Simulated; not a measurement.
The system is YbP.

```
Yb P
1.0
     0.00000    2.77575    2.77575
     2.77575    0.00000    2.77575
     2.77575    2.77575    0.00000
Yb P
1 1
Direct
  0.50000 0.50000 0.50000
  0.00000 0.00000 0.00000
```

Base run:

| Property | Result |
| --- | --- |
| Program | unnamed code |
| Functional | PBEsol |
| Potentials or basis | built-in PAW |
| Cutoff | 420 eV |
| Density cutoff | 1680 eV |
| k mesh | 8 × 8 × 8 |
| Occupations | fermi-dirac, width 0.05 eV |
| Spin | collinear spin, ferromagnetic start |
| Starting moments | [1.0, 0.0] μB |

Its results: band gap on the k mesh none (metal or under the smearing width); pressure -1.3 GPa; net moment 0.00 μB per cell.

**Question.** The run is repeated on the same cell with these changes: functional from PBEsol to BLYP. What comes out?

**Answer.** Band gap on the k mesh none (metal or under the smearing width); pressure 6.9 GPa; net moment 0.00 μB per cell.

BLYP binds less tightly than PBEsol, so the same cell stands under more pressure.

Caveats: spin-orbit coupling is left out, which moves the levels of the heavy elements; without U or exact exchange the f levels are misplaced, which can close gaps and shift moments and volumes; the PAW data sets come from PBE, with cores solved anew for the run's functional, which leaves a small shift of forces and pressure; the potentials were made for another functional, which shifts forces and pressure (some runs).

Not every run made on this cell is shown here.

Wall times with 2 atoms in the input: PBEsol band structure, 6.2 s; BLYP band structure, 6.2 s. They ran on 2 threads of Arm Neoverse V1. Launch command: `dft run input.yaml --threads 2 --pin off --max-ram 5632MiB --backend cpu --events-out ev --progress --plain --runs-dir out`. Each time covers all that its run computed. The hosts were shared, so the times are rough. The program was a development build.
